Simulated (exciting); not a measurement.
CaS (Oldhamite):

```
Ca S
1.0
     0.00000    2.84300    2.84300
     2.84300    0.00000    2.84300
     2.84300    2.84300    0.00000
Ca S
1 1
Direct
  0.00000 0.00000 0.00000
  0.50000 0.50000 0.50000
```

Base run:

- Program: exciting sodium
- Functional: RPBE
- Potentials or basis: all-electron LAPW+lo, shipped species files, valence relativity iora*
- rgkmax: 7.5
- k mesh: 8 × 8 × 8
- Occupations: gaussian, width 0.02 eV
- Spin: no spin polarisation

Its results: band gap on the k mesh 2.49 eV, indirect (least direct gap 3.29 eV).

Task: The run is repeated on the same cell with these changes: functional from RPBE to LDA. What comes out?

Result: Band gap on the k mesh 2.14 eV, indirect (least direct gap 2.97 eV).

A k mesh can miss the band edges.

Wall times with 2 atoms in the input: LDA single point, 54 s; RPBE single point, 54 s. They ran on one thread of Arm Neoverse V2. Each time covers all that its run computed. The hosts were shared with other jobs.
